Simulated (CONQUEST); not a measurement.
# AlAs (F-43m) in CONQUEST: further runs

One crystal, AlAs, is run at these levels: PBE; tasks: single point.

Program: CONQUEST 1.3. These are calculated values, not measurements. Logs are shortened: lines on timing, memory, paths and dates and some standing lists are left out, and cuts for length are marked.

**1. Starting point**

It takes space group F-43m (No. 216, cubic). The conventional cell has a = 5.661 Å, b = 5.661 Å, c = 5.661 Å, α = 90.00°, β = 90.00°, γ = 90.00°. As (site symmetry -43m) is surrounded by 4 Al at 2.45 Å. Al (site symmetry -43m) has 4 As at 2.45 Å as nearest neighbours.

**2. Single point, PBE**

The input, Conquest_input:

```
IO.Title AlAs
IO.Coordinates coords.dat
IO.FractionalAtomicCoords T
IO.Iprint 2
IO.Iprint_init 1
General.NumberOfSpecies 2
General.PseudopotentialType hamann
AtomMove.TypeOfRun static
AtomMove.FullStress T
Grid.GridCutoff 120
DM.SolutionMethod diagon
Diag.MPMesh T
Diag.GammaCentred T
Diag.MPMeshX 7
Diag.MPMeshY 7
Diag.MPMeshZ 5
Diag.kT 0.00183747
minE.SCTolerance 1e-6
SC.MaxIters 100
IO.AtomChargeOutput T
%block ChemicalSpeciesLabel
1 74.920 As
2 26.980 Al
%endblock
```

The input, coords.dat:

```
    7.5641769610     0.0000000000     0.0000000000
    0.0000000000     7.5641769610     0.0000000000
    0.0000000000     0.0000000000    10.6973616463
4
  0.0000000000   0.5000000000   0.2500000000 1 T T T
  0.5000000000   0.0000000000   0.7500000000 1 T T T
  0.0000000000   0.0000000000   0.0000000000 2 T T T
  0.5000000000   0.5000000000   0.5000000000 2 T T T
```

Potentials or basis: PseudoDojo NC PBE, SZ, grid cutoff 120 Ha.

The run is started by

```
$ Conquest
```

Standard output:

```text
Simulation cell dimensions:     7.5642 a0 x     7.5642 a0 x    10.6974 a0

      Atomic coordinates (a0)
         Atom         X         Y         Z  Species
            1    0.0000    3.7821    2.6743        1
            2    3.7821    0.0000    8.0230        1
            3    0.0000    0.0000    0.0000        2
            4    3.7821    3.7821    5.3487        2

         Monkhorst-Pack mesh:   7 x   7 x   5 gamma-centred
        This calculation includes non-local pseudopotentials,
         with a maximum core radius of      8.23709393

    Job title: AlAs
    Job to be run: static calculation

    Ground state search:
      Support functions represented with PAO basis
      1:1 PAO to SF mapping
      Non-spin-polarised electrons
      Solving for the K matrix using diagonalisation
      Using Fermi-Dirac smearing

    Integration grid size:     40 x   40 x   60

    Integration grid spacing:  0.189 a0 x 0.189 a0 x 0.178 a0

    Number of species:  2
    --------------------------------------------------------
    |   #  mass (au)  Charge (e)  SF Rad (a0)  NSF  Label  |
    --------------------------------------------------------
    |   1     74.920      15.000        7.186    9  As     |
    |   2     26.980       3.000        8.510    4  Al     |
    --------------------------------------------------------
          SCF tolerance:                 0.00000100
          SCF iterations:               100

    The functional used will be GGA PBE96

           radial cut-off to be used is taken to be max PAO cut-off radius for this species:    6.962356

           greatest ang. mom. for making density from PAOs:  2

           radial cut-off to be used is taken to be max PAO cut-off radius for this species:    8.237094

           greatest ang. mom. for making density from PAOs:  1
    Minimum blocs/proc is     1500. Maximum blocs/proc is     1500
    set_atom_dens: In set_atomic_density, electrons :      36.000000000000
 matrix_size & matrix_size_padH =           26          26

    Screened ion int: energy:    -165.218312814352 Ha

    new_SC_potl: Starting.  Tolerance:  0.10000E-05

    PulayMixSC: Starting Pulay mixing, A_up =  0.500 A_dn =  0.500
    PulayMixSC: Spin non-polarised calculation.
          Harris-Foulkes Energy            :      -216.733967337653496 Ha
          (TS=0 as O(N) or entropic contribution is negligible)
          DFT Total Energy                 :      -216.713779489633538 Ha
          Total number of electrons        :        36.000000000000590
    PulayMixSC: Pulay iteration     1 residual:              0.18414E-02
          Harris-Foulkes Energy            :      -216.723166912768363 Ha
          (TS=0 as O(N) or entropic contribution is negligible)
          DFT Total Energy                 :      -216.722996116730201 Ha
          Total number of electrons        :        36.000010171226272
    PulayMixSC: Pulay iteration     2 residual:              0.58395E-03
          Harris-Foulkes Energy            :      -216.723037835354177 Ha
          (TS=0 as O(N) or entropic contribution is negligible)
          DFT Total Energy                 :      -216.723017332805227 Ha
          Total number of electrons        :        36.000015466800491
    PulayMixSC: Pulay iteration     3 residual:              0.23757E-03
          Harris-Foulkes Energy            :      -216.723019012299204 Ha
          (TS=0 as O(N) or entropic contribution is negligible)
          DFT Total Energy                 :      -216.723018948098598 Ha
          Total number of electrons        :        36.000018977233360
    PulayMixSC: Pulay iteration     4 residual:              0.33439E-05
          Harris-Foulkes Energy            :      -216.723018960994750 Ha
          (TS=0 as O(N) or entropic contribution is negligible)
          DFT Total Energy                 :      -216.723018950925194 Ha
          Total number of electrons        :        36.000018912101844
    PulayMixSC: Pulay iteration     5 residual:              0.10400E-05
          Harris-Foulkes Energy            :      -216.723018955767401 Ha
          (TS=0 as O(N) or entropic contribution is negligible)
          DFT Total Energy                 :      -216.723018955749552 Ha
          Total number of electrons        :        36.000018909145723
    PulayMixSC: Pulay iteration     6 residual:              0.24304E-07
    PulayMixSC: Reached SCF tolerance of  0.24304E-07 after      6 iterations
      | Number of electrons      =        36.000019
      |* band energy as 2Tr[K.H] =       -35.549669303687836 Ha
      |  screened ion-ion energy =      -165.218312814352288 Ha
      |  Ha correction           =        -0.527204029080041 Ha
      |  XC correction           =       -15.427832365847499 Ha
      |* Harris-Foulkes energy   =      -216.723018955767401 Ha
      |* DFT total energy        =      -216.723018955749552 Ha
      |  estimated accuracy      =        -0.000000000017849 Ha

    force: Forces on atoms (Ha/a0)
    force:  Atom   X              Y              Z
    force:     1   0.0000000000  -0.0000000000  -0.0000000000
    force:     2  -0.0000000000   0.0000000000   0.0000000000
    force:     3  -0.0000000000   0.0000000000  -0.0000000000
    force:     4  -0.0000000000   0.0000000000  -0.0000000000

    force: Maximum force :        0.00000000(Ha/a0) on atom         2 in z direction
    force: Force Residual:        0.00000000 Ha/a0
    force: Total stress:         -8.04848104     0.00000000     0.00000000 GPa
                             0.00000000    -8.04848104     0.00000000
                             0.00000000     0.00000000    -7.87314093
    force: Average pressure:      7.99003434 GPa

    force: Finished force
    get_E_and_F: Change in energy during last step of electronic optimisation:  0.52273E-08

    BIBLIOGRAPHY: Please consider citing the following references in the conquest.bib file

    CONQUEST:         Bowler2002pt, Miyazaki2004, Nakata2020
    Basis:            Bowler2019
    DM:               Bowler:2006xr
    Pseudopotentials: Hamann2013, Bowler2019
    XC functional:    Perdew1996
```

It took 11 s on 1 thread of Intel Xeon Gold 6455B (Sapphire Rapids), shared host; peak memory 0.32 GiB.

What came out:

```
Free energy            : -5897.3338 eV
Pressure               : 8.0 GPa
Band gap on the k mesh : 2.31 eV
Mulliken charges       : As -0.47; Al +0.47 e
```

Levels at points of the mesh, in eV from the valence-band top:
```tsv
k point	band 14	band 15	band 16	band 17	band 18	band 19	band 20	band 21	band 22	band 23
(0.00, 0.00, 0.00)	-2.43	-2.43	0.00	0.00	0.00	2.31	3.60	4.54	4.54	4.54
```

Caveat: the atomic basis is small; Mulliken charges move with the basis; the box holds several primitive cells, so bands are folded and the points are those of the box's own zone; the basis of atomic orbitals isn't converged, which shifts pressures, moduli and gaps; the run breaks the cell's symmetry a little. As with any semilocal functional, this PBE gap is likely too small.

**3. Single point, PBE (atoms moved at random, drawn with an rms of 0.05 Å)**

Conquest_input is that of step 2.

The input, coords.dat:

```
    7.5641769610     0.0000000000     0.0000000000
    0.0000000000     7.5641769610     0.0000000000
    0.0000000000     0.0000000000    10.6973616463
4
  0.4872125000   0.9977345000   0.7495565000 1 T T T
  0.9872125000   0.4977345000   0.2495565000 1 T T T
  0.4986945000   0.5044495000   0.4926635000 2 T T T
  0.9986945000   0.0044495000   0.9926635000 2 T T T
```

Potentials or basis: PseudoDojo NC PBE, DZP, grid cutoff 120 Ha.

The run is started by

```
$ Conquest
```

It took 39 s on 1 thread of Intel Xeon Gold 6455B (Sapphire Rapids), shared host; peak memory 0.77 GiB.

It converged, with:

| Property | Result |
| --- | --- |
| Free energy | -5899.6798 eV |
| Pressure | 3.3 GPa |
| Largest force | 0.682 eV/Å |
| Band gap on the k mesh | 1.22 eV |
| Mulliken charges | As -0.53; Al +0.53 e |

Forces on the atoms (eV/Å):
```
As   0.501  0.225 -0.402
As   0.501  0.225 -0.402
Al  -0.500 -0.233  0.400
Al  -0.500 -0.233  0.400
```

Caveat: Mulliken charges move with the basis; an odd mesh through Γ misses points on the zone boundary, where band edges often lie; the basis of atomic orbitals isn't converged, which shifts pressures, moduli and gaps.

**4. Single point, PBE (atoms moved at random, drawn with an rms of 0.05 Å)**

Conquest_input is that of step 3.

coords.dat is that of step 3.

Potentials or basis: PseudoDojo NC PBE, DZ, grid cutoff 120 Ha.

The run is started by

```
$ Conquest
```

It took 21 s on 1 thread of Intel Xeon Gold 6455B (Sapphire Rapids), shared host; peak memory 0.52 GiB.

Results (log left out):

```yaml
Free_energy: -5898.4346 eV
Pressure: 4.9 GPa
Largest_force: 0.707 eV/Å
Band_gap_on_the_k_mesh: 1.57 eV
Mulliken_charges: As -0.93; Al +0.93 e
```

Forces on the atoms (eV/Å):
```
As   0.522  0.228 -0.416
As   0.522  0.228 -0.416
Al  -0.518 -0.242  0.415
Al  -0.518 -0.242  0.415
```

Caveat: the atomic basis is small; Mulliken charges move with the basis; an odd mesh through Γ misses points on the zone boundary, where band edges often lie; the basis of atomic orbitals isn't converged, which shifts pressures, moduli and gaps.

**5. Single point, PBE (atoms moved at random, drawn with an rms of 0.05 Å)**

Conquest_input is that of step 4.

coords.dat is that of step 4.

Potentials or basis: PseudoDojo NC PBE, SZP, grid cutoff 120 Ha.

The run is started by

```
$ Conquest
```

Run time: 24 s. Hardware: 1 thread of Intel Xeon Gold 6455B (Sapphire Rapids), shared host; peak memory 0.57 GiB.

It converged, with:

* Free energy: -5898.5069 eV
* Pressure: 6.6 GPa
* Largest force: 0.785 eV/Å
* Band gap on the k mesh: 1.35 eV
* Mulliken charges: As -0.37; Al +0.37 e

Forces in eV/Å, atoms in the order of the input:
```
As   0.579  0.258 -0.462
As   0.579  0.258 -0.462
Al  -0.576 -0.268  0.461
Al  -0.576 -0.268  0.461
```

Levels at points of the mesh, in eV from the valence-band top:
```csv
k point,band 14,band 15,band 16,band 17,band 18,band 19,band 20,band 21,band 22,band 23
"(0.00, 0.00, 0.00)",-2.38,-2.26,-0.39,-0.13,0.00,1.35,2.22,2.48,4.14,4.19
```

Caveat: the atomic basis is small; Mulliken charges move with the basis; the box holds several primitive cells, so bands are folded and the points are those of the box's own zone; an odd mesh through Γ misses points on the zone boundary, where band edges often lie; the basis of atomic orbitals isn't converged, which shifts pressures, moduli and gaps.

**6. Single point, PBE (atoms moved at random, drawn with an rms of 0.05 Å)**

Conquest_input is that of step 5.

coords.dat is that of step 5.

Potentials or basis: PseudoDojo NC PBE, SZ, grid cutoff 120 Ha.

The run is started by

```
$ Conquest
```

Run time: 10 s. Hardware: 1 thread of Intel Xeon Gold 6455B (Sapphire Rapids), shared host; peak memory 0.32 GiB.

Results (log left out):

| Property | Result |
| --- | --- |
| Free energy | -5897.2769 eV |
| Pressure | 8.2 GPa |
| Largest force | 0.892 eV/Å |
| Band gap on the k mesh | 2.10 eV |
| Mulliken charges | As -0.47; Al +0.47 e |

Forces in eV/Å, atoms in the order of the input:
```
As   0.654  0.296 -0.524
As   0.654  0.296 -0.524
Al  -0.653 -0.308  0.524
Al  -0.653 -0.308  0.524
```

Caveat: the atomic basis is small; Mulliken charges move with the basis; an odd mesh through Γ misses points on the zone boundary, where band edges often lie; the basis of atomic orbitals isn't converged, which shifts pressures, moduli and gaps.

**7. Summary**

| potentials or basis | cell | gap on the mesh (eV) | pressure (GPa) | largest force (eV/Å) |
| --- | --- | --- | --- | --- |
| PseudoDojo NC PBE, SZ, grid cutoff 120 Ha | as given | 2.31 | 8.0 | - |
| PseudoDojo NC PBE, DZP, grid cutoff 120 Ha | atoms moved at random, drawn with an rms of 0.05 Å | 1.22 | 3.3 | 0.68 |
| PseudoDojo NC PBE, DZ, grid cutoff 120 Ha | atoms moved at random, drawn with an rms of 0.05 Å | 1.57 | 4.9 | 0.71 |
| PseudoDojo NC PBE, SZP, grid cutoff 120 Ha | atoms moved at random, drawn with an rms of 0.05 Å | 1.35 | 6.6 | 0.78 |
| PseudoDojo NC PBE, SZ, grid cutoff 120 Ha | atoms moved at random, drawn with an rms of 0.05 Å | 2.10 | 8.2 | 0.89 |

Alike in all rows: task single point; level PBE; no spin polarisation; k mesh 7 × 7 × 5; smearing fermi-dirac 0.05 eV.

Caveats: the basis of atomic orbitals isn't converged, which shifts pressures, moduli and gaps; the atomic basis is small (some runs); an odd mesh through Γ misses points on the zone boundary, where band edges often lie (some runs); the box holds several primitive cells, so bands are folded and the points are those of the box's own zone (some runs); the run breaks the cell's symmetry a little (some runs).

Absolute energies hang on the potentials; compare differences alone.
